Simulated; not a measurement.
Crystal: CaZn2Sb2.

```
Sb Zn Ca
1.0
     4.44100    0.00000    0.00000
    -2.22050    3.84602    0.00000
     0.00000    0.00000    7.46400
Sb Zn Ca
2 2 1
Direct
  0.66667 0.33333 0.74290
  0.33333 0.66667 0.25710
  0.66667 0.33333 0.36930
  0.33333 0.66667 0.63070
  0.00000 0.00000 0.00000
```

* Program: an electronic-structure code
* Task: single point
* Functional: PBEsol
* Potentials or basis: built-in PAW
* Cutoff: 420 eV (not typed: the program's choice for these potentials)
* k mesh: 7 × 7 × 4
* Occupations: fermi-dirac, width 0.05 eV
* Spin: no spin polarisation

On this cell: pressure -1.4 GPa; largest force 0.084 eV/Å; band gap on the k mesh none (metal or under the smearing width).

The same run follows on a disturbed copy (atoms moved at random, drawn with an rms of 0.05 Å):

```
Sb Zn Ca
1.0
     4.44100    0.00000    0.00000
    -2.22050    3.84602    0.00000
     0.00000    0.00000    7.46400
Sb Zn Ca
2 2 1
Direct
  0.65747 0.32398 0.74813
  0.33679 0.67273 0.25564
  0.67487 0.33733 0.36942
  0.32352 0.66484 0.63038
  0.98733 0.98558 0.00530
```

**Question.** What changes?

**Answer.** The energy (extrapolated to zero smearing) moves by +4.0 meV/atom; pressure -1.6 GPa; largest force 0.293 eV/Å; band gap on the k mesh none (metal or under the smearing width).

Forces on the atoms (eV/Å):
```
Sb  -0.072  0.081 -0.272
Sb   0.057 -0.123  0.251
Zn  -0.102  0.026  0.100
Zn   0.071 -0.105  0.066
Ca   0.044  0.122 -0.145
```

Stress tensor (GPa, compression positive):
```
-1.28  0.18 -0.24
 0.18 -1.26 -0.06
-0.24 -0.06 -2.18
```

Caveats: the PAW data sets come from PBE, with cores solved anew for the run's functional, which leaves a small shift of forces and pressure.

Timing: of two timed runs behind this (PBEsol single point; inputs of 5 atoms), the shorter took 5.9 s of wall time and the longer 37 s, on one thread of Intel Xeon at 2.3 GHz. Launch command: `dft run input.yaml --threads 1 --pin off --max-ram 3584MiB --backend cpu --events-out ev --progress --plain --runs-dir out`. The hosts were shared with other jobs. The program was a development build.
